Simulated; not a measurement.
## TiAu under changes of volume

One of the cells (17.588 Å³/atom); the others are scaled copies at fixed shape and fractional positions:

```
CELL_PARAMETERS angstrom
2.98648 0.00000 0.00000
-1.49324 2.58636 0.00000
0.00000 0.00000 4.55402
ATOMIC_POSITIONS crystal
Au 0.33333 0.66667 0.50000
Ti 0.00000 0.00000 0.00000
```

Measurements of this composition are mostly on another form, of space group No. 51.

```yaml
Program: an electronic-structure code
Functional: r2SCAN
Potentials_or_basis: all-electron LAPW, scalar-relativistic
Cutoff: 238 eV (chosen from the basis error)
Basis_error_allowed: 0.001 eV/atom
k_mesh: 10 × 10 × 6
Occupations: fermi-dirac, width 0.05 eV
Spin: no spin polarisation
```

```tsv
volume (Å³/atom)	energy over the lowest point (meV/atom)	pressure (GPa)
16.533	8.66	5.3
16.884	0.91	2.0
17.236	0.00	-0.9
17.588	5.11	-3.5
17.940	?	?
18.291	30.84	-7.9
18.643	50.34	-9.7
```

Problem. What does the run at 17.940 Å³/atom give?

Solution. Energy over the lowest point 15.60 meV/atom; pressure -5.9 GPa.

Worked out: A Birch-Murnaghan fit of order 3 (a polynomial in V^(-2/3)) to the other rows has its minimum at 17.11 Å³/atom with B0 = V·E''(V) = 140 GPa and B' = 4.8 at fixed shape and positions, which overstates the stiffness. It gives 15.62 meV/atom at 17.940 Å³/atom, against the run's 15.60, and -dE/dV = -5.9 GPa, against -5.9.

Energies are extrapolated to zero smearing.

Cost: 7 timed runs behind this (r2SCAN single point; inputs of 2 atoms) took 38 to 43 s of wall time each (median 38 s), on one thread of Arm Neoverse V2. Launch command: `dft run input.yaml --threads 1 --pin off --max-ram 3072MiB --backend cpu --events-out ev --progress --plain --runs-dir out`. The hosts were shared with other jobs. The program was a development build.
